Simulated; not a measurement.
Task: a charge-density difference against the sublattices of Ti₃Sn, space group Fm-3m, with the program's Python interface. Give the script and its output. Use (first run): PBEsol, PAW, cutoff 460 eV, 6×6×6 k-points, cold smearing of 0.1 eV.

```
Ti Sn
1.0
     0.00000    3.30520    3.30520
     3.30520    0.00000    3.30520
     3.30520    3.30520    0.00000
Ti Sn
3 1
Direct
  0.75000 0.75000 0.75000
  0.25000 0.25000 0.25000
  0.00000 0.00000 0.00000
  0.50000 0.50000 0.50000
```

Script `ti3sn.py`:
```python
'''Density difference of Ti3Sn against its sublattices.'''

import warnings

import dft as az
import numpy as np

vectors0 = np.array([
    [0.0, 3.3052, 3.3052],
    [3.3052, 0.0, 3.3052],
    [3.3052, 3.3052, 0.0],
])
sites = [
    ('Ti', (0.75, 0.75, 0.75)),
    ('Ti', (0.25, 0.25, 0.25)),
    ('Ti', (0.0, 0.0, 0.0)),
    ('Sn', (0.5, 0.5, 0.5)),
]


def make_crystal(cell):
    crystal = az.Crystal(lattice=az.Lattice.of(cell))
    for symbol, position in sites:
        crystal = crystal.atom(symbol, position)
    return crystal


def main() -> None:
    warnings.simplefilter('ignore', az.DeckWarning)

    # one cutoff and one grid for all runs, so that the fields can be subtracted
    def solve(crystal):
        return (
            crystal.calculation()
            .functional('pbesol')
            .occupations('cold', width=0.1)
            .basis(460, grid_basis='typed')
            .kpoints(6, 6, 6)
            .density()
            .run(threads=1)
        )


    whole = solve(make_crystal(vectors0))
    difference = whole.density().channels[0].density_e_per_ang3.copy()
    binding = whole.report['free_energy_ev']
    for element in ['Ti', 'Sn']:
        part = az.Crystal(lattice=az.Lattice.of(vectors0))
        for symbol, position in sites:
            if symbol == element:
                part = part.atom(symbol, position)
        alone = solve(part)
        difference -= alone.density().channels[0].density_e_per_ang3
        binding -= alone.report['free_energy_ev']
        print(f'{element} sublattice: {alone.report["n_electrons"]:g} electrons, {alone.report["n_iterations"]} iterations')

    voxel = abs(np.linalg.det(vectors0)) / difference.size
    print(f'energy of the crystal less its unpolarised sublattices: {binding / len(sites):.4f} eV/atom')
    print(f'net charge of the difference {difference.sum() * voxel:.5f} e, charge rearranged {0.5 * np.abs(difference).sum() * voxel:.3f} e')
    print(f'extremes {difference.min():.4f} and {difference.max():.4f} e/A^3')
    for (symbol, position) in sites:
        index = tuple(int(round(p * n)) % n for p, n in zip(position, difference.shape))
        print(f'  change of the pseudo-density at the grid point nearest {symbol}: {difference[index]:+.4f} e/A^3')
    profile = difference.mean(axis=(0, 1))
    print('planar mean along the third vector:', np.round(profile[:: max(len(profile) // 12, 1)], 4))


if __name__ == '__main__':
    main()
```

```console
$ python ti3sn.py
Ti sublattice: 36 electrons, 7 iterations
Sn sublattice: 14 electrons, 6 iterations
energy of the crystal less its unpolarised sublattices: -1.6144 eV/atom
net charge of the difference 0.00000 e, charge rearranged 0.549 e
extremes -0.1444 and 0.2134 e/A^3
  change of the pseudo-density at the grid point nearest Ti: -0.0404 e/A^3
  change of the pseudo-density at the grid point nearest Ti: -0.0404 e/A^3
  change of the pseudo-density at the grid point nearest Ti: -0.0425 e/A^3
  change of the pseudo-density at the grid point nearest Sn: +0.2134 e/A^3
planar mean along the third vector: [-0.0016 -0.0055 -0.0004  0.0037  0.0006  0.0007  0.0036  0.0007  0.0006
  0.0037 -0.0004 -0.0055]
```

What to keep in mind:
- The mesh is modest for a metal, so energies can be off by several to tens of meV an atom and pressures by half a GPa or more; differences at equal mesh fare better.
- The fields are valence quantities on the plane-wave grid; their values near the nuclei depend on the potentials.
- The structure comes from a database of computed cells and needn't be a stable or known phase.
- Charge moved counts every rearrangement, bonding and polarisation too, and is no transfer between atoms; the bare sublattices are artificial references. Values near the nuclei depend on the potentials.
- It ran for 4.3 s on 1 thread of Arm Neoverse V2, on a shared host, peak memory 0.39 GiB.
